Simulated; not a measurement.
**Y2SO2: two-dimensional strain map**

Theory: DFT LDA, scalar-relativistic, plane waves, PAW. Cutoff 420 eV, Γ-centred 9×9×4 k-points, Gaussian smearing of 0.05 eV. No spin polarisation. Energies are free energies at this smearing, counted from the undisturbed cell; pressure is positive in compression.

The starting cell (as given, not relaxed at this level; it stands at -6.5 GPa, and it needn't be the usual structure):

```yaml
crystal:
  lattice:
    - [3.79129, 0.00000, 0.00000]
    - [-1.89565, 3.28336, 0.00000]
    - [0.00000, 0.00000, 6.59676]
  atoms:
    - { symbol: Y, position: [0.66667, 0.33333, 0.71722] }
    - { symbol: Y, position: [0.33333, 0.66667, 0.28278] }
    - { symbol: S, position: [0.00000, 0.00000, 0.00000] }
    - { symbol: O, position: [0.33333, 0.66667, 0.62952] }
    - { symbol: O, position: [0.66667, 0.33333, 0.37048] }
```

The cell is strained by p along both x and y and by q along z, fractional coordinates fixed. Points are written (p, q).

Energy above the undisturbed cell in meV/atom (a dash: not computed):

```
 p \ q  -0.030  -0.015  0.000  0.015  0.030
-0.030    -4.2   -10.2  -10.6   -5.8    3.6
-0.015   -15.1       –  -13.0      –    8.5
 0.000   -10.2    -7.7    0.0      –   28.5
 0.030    38.9       –   64.0      –  105.5
```

Pressure in GPa:

```csv
p \ q,-0.030,-0.015,0.000,0.015,0.030
-0.030,6.6,4.1,1.9,-0.1,-1.9
-0.015,1.6,–,-2.6,–,-6.1
0.000,-2.6,-4.7,-6.5,–,-9.6
0.030,-9.4,–,-12.5,–,-15.0
```

Gap on the k-mesh in eV:

```
 p \ q  -0.030  -0.015  0.000  0.015  0.030
-0.030    2.74    2.69   2.63   2.56   2.49
-0.015    2.81       –   2.71      –   2.58
 0.000    2.88    2.83   2.78      –   2.66
 0.030    2.98       –   2.89      –   2.78
```

Timing: 15 of the runs behind this (LDA single point; inputs of 5 atoms) took 7.5 to 11 s of wall time each (median 7.8 s), on one thread (processor not recorded). Launch command: `dft run input.yaml --threads 1 --pin off --max-ram 1228MiB --backend cpu --events-out ev --progress --plain --runs-dir out`. The program was a development build.
